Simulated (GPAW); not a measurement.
SrFeO3:

```
CELL_PARAMETERS angstrom
3.82881 0.00000 0.00000
0.00000 3.82881 0.00000
0.00000 0.00000 3.82881
ATOMIC_POSITIONS crystal
Sr 0.00000 0.00000 0.00000
Fe 0.50000 0.50000 0.50000
O 0.50000 0.50000 0.00000
O 0.50000 0.00000 0.50000
O 0.00000 0.50000 0.50000
```

The cell is a database's computed one.

* Program: GPAW 26.7.0
* Task: relaxation of cell and atoms
* Functional: PBEsol
* Dispersion: D4
* Potentials or basis: PAW data sets generated in the run's folder for this functional
* Cutoff: 800 eV
* Basis: pw
* k mesh: 5 × 5 × 5
* Occupations: fermi-dirac, width 0.05 eV
* Spin: collinear spin, ferromagnetic start
* Starting moments: [0.0, 3.0, 0.0, 0.0, 0.0] μB

At the start: pressure -6.4 GPa; volume 11.23 Å³/atom.

Problem. Where does the relaxation end?

Solution. Over 4 steps the energy falls by 8.0 meV/atom and the volume is 10.82 Å³/atom (-3.7 %); space group Pm-3m (No. 221, to 0.05 Å); moment 3.09 μB per cell.

The path:
```csv
step,energy change (eV),largest force (eV/Å),pressure (GPa),volume (Å³)
1,0.0000,0.0000,-6.40,56.13
2,-0.0078,0.0000,-5.81,55.91
3,-0.0395,0.0000,0.47,53.94
4,-0.0398,0.0000,-0.03,54.08
```

Final structure:
```xyz
5
Lattice="3.7816 0.0000 0.0000 0.0000 3.7816 0.0000 0.0000 0.0000 3.7816" Properties=species:S:1:pos:R:3 pbc="T T T"
Sr    0.0000    0.0000    0.0000
Fe    1.8908    1.8908    1.8908
O     1.8908    1.8908    0.0000
O     1.8908    0.0000    1.8908
O     0.0000    1.8908    1.8908
```

Caveat: each step starts from the last one's moments, so a moment once lost doesn't come back; the real-space grid changes only in steps as the cell moves; a cell with one magnetic atom can't hold antiferromagnetic order, which such compounds often take; pairwise dispersion overbinds metals, which lowers pressure and volume.

The PBEsol+D4 cell relaxation behind this (5 atoms in its input) took 2.1 min on one thread of Arm Neoverse V2. The host was shared with other jobs, which can slow a run.
